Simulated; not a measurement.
# CaIrSi3

Computed with an electronic-structure code (plane waves, PAW, 420 eV cutoff): PBE with spin–orbit coupling, two-component spinors, 10×10×10 k-mesh, Gaussian smearing of 0.05 eV. The datasets are the program's generated set soft_2.

```
CELL_PARAMETERS angstrom
-2.10793 2.10793 4.95090
2.10793 -2.10793 4.95090
2.10793 2.10793 -4.95090
ATOMIC_POSITIONS crystal
Ca 0.00001 0.00001 0.00000
Ir 0.64709 0.64709 0.00000
Si 0.40861 0.40861 0.00000
Si 0.25921 0.75921 0.50000
Si 0.75921 0.25921 0.50000
```

The chain of runs began from a structure of the Materials Project database, expanded in volume; all values here are this work's own. Such entries can be computed or ordered models and not known phases.

The pressure at this geometry is -0.1 GPa.

Problem. Which orbitals carry the states at the Fermi level, and how many states are there?

Solution. Within 0.1 eV of it: Si 3p 59 %, Ir 5d 23 %, Si 3s 14 % (shares among the projected shells). The density of states at the Fermi level is about 1.9 states/eV per cell, averaged over 0.3 eV.

Density of states (tetrahedra, averaged over 0.4 eV; states/eV per cell of 5 atoms; energy in eV from the Fermi level):

| E (eV) | DOS |
| --- | --- |
| -6.45 | 1.62 |
| -6.05 | 0.52 |
| -5.65 | 0.74 |
| -5.25 | 2.19 |
| -4.85 | 3.55 |
| -4.45 | 4.01 |
| -4.05 | 4.20 |
| -3.65 | 3.61 |
| -3.25 | 2.67 |
| -2.85 | 3.03 |
| -2.45 | 3.54 |
| -2.05 | 3.77 |
| -1.65 | 2.41 |
| -1.25 | 2.33 |
| -0.85 | 2.65 |
| -0.45 | 2.27 |
| -0.05 | 2.00 |
| 0.35 | 1.32 |
| 0.75 | 1.28 |
| 1.15 | 1.47 |
| 1.55 | 1.48 |
| 1.95 | 1.39 |
| 2.35 | 1.98 |
| 2.75 | 2.62 |
| 3.15 | 4.53 |

With 39 valence electrons in the calculation's cell and no magnetic order, the Kramers pairs of bands, two electrons each, can't all be full or empty: band theory demands a metal. (Only strong correlation, outside this picture, could make a Mott insulator of it.)

Wall time of the runs with 5 atoms in the input: PBE single point, 47 s; PBE single point with spin-orbit coupling, 48 s. They ran on 4 threads of Arm Neoverse V2. Launch command: `dft run input.yaml --threads 4 --pin off --max-ram 7168MiB --backend cpu --events-out ev --progress --plain --runs-dir out`. The times give a sense of scale, and aren't a controlled comparison. The hosts were shared, so the times are rough. The program was a development build.
